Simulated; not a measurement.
Ta2O5: relaxation of cell and atoms with BLYP+D4

The system is Ta2O5.

```
CELL_PARAMETERS angstrom
-2.65173 2.65173 4.79352
2.65173 -2.65173 4.79352
2.65173 2.65173 -4.79352
ATOMIC_POSITIONS crystal
Ta 0.80191 0.80191 0.00000
Ta 0.19809 0.19809 0.00000
O 0.50000 0.50000 0.50000
O 0.00000 0.00000 0.50000
O 0.00000 0.50000 0.00000
O 0.50000 0.00000 0.00000
O 0.00000 0.00000 0.00000
```

The cell comes from a database or a generator and needn't be the stable form of this composition.

* Program: an electronic-structure code
* Task: relaxation of cell and atoms
* Functional: BLYP
* Dispersion: D4
* Potentials or basis: built-in PAW
* Cutoff: 420 eV (not typed: the program's choice for these potentials)
* k mesh: 7 × 7 × 7
* Occupations: fermi-dirac, width 0.05 eV
* Spin: no spin polarisation

```json
{
  "Relaxed volume": "19.28 Å³/atom",
  "Relaxed cell": "a = 6.088 Å, b = 6.088 Å, c = 6.088 Å, α = 128.35°, β = 128.35°, γ = 76.06°",
  "Space group after relaxing (to 0.05 Å)": "I4/mmm (No. 139)",
  "Energy gained by relaxing": "0.0 meV/atom",
  "Ionic steps": "3",
  "Pressure after relaxing": "0.0 GPa",
  "Largest force after relaxing": "0.007 eV/Å",
  "Band gap on the k mesh": "1.76 eV, direct"
}
```

Forces in eV/Å, atoms in the order of the input:
```
Ta   0.000  0.000 -0.007
Ta   0.000  0.000  0.007
O    0.000  0.000  0.000
O    0.000  0.000  0.000
O    0.000  0.000  0.000
O    0.000  0.000  0.000
O    0.000  0.000  0.000
```

Final structure:
```yaml
crystal:
  lattice:
    - [-2.65238, 2.65238, 4.79570]
    - [2.65238, -2.65238, 4.79570]
    - [2.65238, 2.65238, -4.79570]
  atoms:
    - { symbol: Ta, position: [0.80203, 0.80203, 0.00000] }
    - { symbol: Ta, position: [0.19797, 0.19797, 0.00000] }
    - { symbol: O, position: [0.50000, 0.50000, 0.50000] }
    - { symbol: O, position: [0.00000, 0.00000, 0.50000] }
    - { symbol: O, position: [0.00000, 0.50000, 0.00000] }
    - { symbol: O, position: [0.50000, 0.00000, 0.00000] }
    - { symbol: O, position: [0.00000, 0.00000, 0.00000] }
```

Levels at points of the mesh, in eV from the valence-band top:
```tsv
k point	band 25	band 26	band 27	band 28	band 29	band 30	band 31	band 32
(0.00, 0.00, 0.00)	-1.40	-1.12	-1.12	0.00	1.76	1.98	1.98	2.54
```

It took 7.1 s on 4 threads of Arm Neoverse V2, with other jobs on the host, peak memory 0.56 GiB.

Caveat: odd divisions of the mesh miss points on the zone boundary, where band edges often lie, so the gap on the mesh can be too wide; the plane-wave basis is chosen anew once the cell has moved, so the energies of steps on either side of that aren't comparable; the pressure holds a Pulay correction of +0.5 GPa for the finite cutoff; spin-orbit coupling is left out, which moves the levels of the heavy elements; the PAW data sets come from PBE, with cores solved anew for the run's functional, which leaves a small shift of forces and pressure. A k mesh can miss the band edges.
